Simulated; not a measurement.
The system is TlNi2S2.

```
CELL_PARAMETERS angstrom
-1.89600 1.89600 6.38500
1.89600 -1.89600 6.38500
1.89600 1.89600 -6.38500
ATOMIC_POSITIONS crystal
Tl 0.00000 0.00000 0.00000
Ni 0.25000 0.75000 0.50000
Ni 0.75000 0.25000 0.50000
S 0.64000 0.64000 0.00000
S 0.36000 0.36000 0.00000
```

Alike in all runs: program unnamed; functional PBE; potentials or basis built-in PAW; cutoff 420 eV (not typed: the program's choice for these potentials); k mesh 10 × 10 × 10; occupations fermi-dirac, width 0.05 eV.

The same cell was started in several ways:

```tsv
start	free energy over the lowest (meV/atom)	net moment (μB)	site or absolute moments (μB)	gap
collinear spin, ferromagnetic start of up to 1 μB	0.0	1.67	Tl +0.01; Ni +0.66; S +0.12	none (metal or under the smearing width)
collinear spin, ferrimagnetic start of up to 1 μB	0.0	1.67	Tl +0.01; Ni +0.66; S +0.12	none (metal or under the smearing width)
no spin polarisation	2.4	-	-	none (metal or under the smearing width)
collinear spin, random start of up to 1.11 μB	0.0	1.67	Tl +0.01; Ni +0.66; S +0.12	none (metal or under the smearing width)
```

Allowing spin polarisation gains 2 meV/atom. A still lower state may exist.

Caveats: the cell is far from rest, so the order of the states can change on relaxing; forces of over 1 eV/Å show positions far from the minimum, so gaps and moduli don't describe the material at rest; the starting moments weren't kept (some runs).

Cost: 4 timed runs behind this (PBE single point; inputs of 5 atoms) took 8.2 to 85 s of wall time each, on 2 threads of Arm Neoverse V2. Launch command: `dft run input.yaml --threads 2 --pin off --max-ram 5632MiB --backend cpu --events-out ev --progress --plain --runs-dir out`. The hosts were shared, and the program was a development build.
